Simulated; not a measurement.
# CaF2: a trigonal deformation path

The task here is to estimate one member of a computed series from the others.

Computed with an electronic-structure code (DFT PBE, scalar-relativistic, plane waves, PAW, unless a step's input says otherwise).

### The starting structure

Symmetry: Fm-3m, No. 225, cubic system. Conventional cell: a = 5.463 Å, b = 5.463 Å, c = 5.463 Å, α = 90.00°, β = 90.00°, γ = 90.00°. Ca (site symmetry m-3m) has 8 F at 2.37 Å in its first shell of neighbours. F (site symmetry -43m) has 4 Ca at 2.37 Å in its first shell of neighbours.

As a file:

```
CELL_PARAMETERS angstrom
0.00000 2.73125 2.73125
2.73125 0.00000 2.73125
2.73125 2.73125 0.00000
ATOMIC_POSITIONS crystal
Ca 0.00000 0.00000 0.00000
F 0.25000 0.25000 0.25000
F 0.75000 0.75000 0.75000
```

No relaxation comes first: the listed cell is the starting point.

### The reference cell

The reference gives a free energy of -3439.8036 eV, pressure 2.18 GPa, largest force 0.000 eV/Å and gap on the mesh 7.30 eV. It was computed beforehand with the settings of the runs below.

The first run:

At fixed volume and fractional coordinates, lengths along (0.577, 0.577, 0.577) are scaled against those across it; ρ is that ratio over its starting value.

input.yaml

```yaml
crystal:
  lattice:
    - [-1.1470531225, 2.294106245, 2.294106245]
    - [2.294106245, -1.1470531225, 2.294106245]
    - [2.294106245, 2.294106245, -1.1470531225]
  atoms:
    - { symbol: Ca, position: [0.0, 0.0, 0.0] }
    - { symbol: F, position: [0.25, 0.25, 0.25] }
    - { symbol: F, position: [0.75, 0.75, 0.75] }
basis:
  ecutwfc: 420
kpoints:
  mp_grid: { grid: [8, 8, 8] }
hamiltonian:
  xc: pbe
scf:
  occupations: { method: gaussian, width: 0.05 }
output:
  forces: true
  stress: true
  eigenvalues: true
```

On the command line:

```bash
$ dft run input.yaml --threads 1 --pin off --max-ram 2560MiB --backend cpu --events-out ev --progress --plain --runs-dir out
```

Steps of the session up to this table: At ρ = 0.500; Point ρ = 2.000; ρ = 0.710; At ρ = 1.410; ρ = 0.600; Point ρ = 0.850; ρ = 1.200; ρ = 1.700; ρ = 0.930; ρ = 1.080.

One of the session's tables, all rows but one given; the rest of the session is left out.

The scan, with free energies counted from the undisturbed cell:

| ρ | ΔE (meV/atom) | pressure (GPa) | gap on the mesh (eV) |
| --- | --- | --- | --- |
| 0.500 | 4556.4 | 123.9 | 2.06 |
| 0.600 | 1727.9 | 58.3 | 5.45 |
| 0.710 | 537.9 | 22.9 | 6.95 |
| 0.850 | 80.9 | 5.9 | 7.30 |
| 0.930 | 13.3 | 2.8 | 7.30 |
| 1.000 | 0.0 | 2.2 | 7.30 |
| 1.080 | ? | ? | ? |
| 1.200 | 51.0 | 5.1 | 7.39 |
| 1.410 | 146.5 | 10.1 | 7.56 |
| 1.700 | 313.8 | 15.8 | 7.99 |
| 2.000 | 537.5 | 19.2 | 7.40 |

**Question.** Estimate the row for ρ = 1.080.

Worked estimate for «ΔE (meV/atom)». A straight line through the neighbours (1.000, 0.0) and (1.200, 51.0) gives 0.0 + (51.0 − 0.0) × (1.080 − 1.000) / (1.200 − 1.000) = 20.4; a parabola fitted to 4 rows on both sides gives 17.0.

The run gave: ΔE (meV/atom): 11.0; pressure (GPa): 2.8; gap on the mesh (eV): 7.31. In «ΔE (meV/atom)» the line misses by +9.4 and the parabola by +6.0.

Cost: 11 of the runs behind this (PBE single point; inputs of 3 atoms) took 1.6 to 2.9 s of wall time each (median 2.6 s), on one thread of Arm Neoverse V1. The hosts were shared with other jobs. The program was a development build.
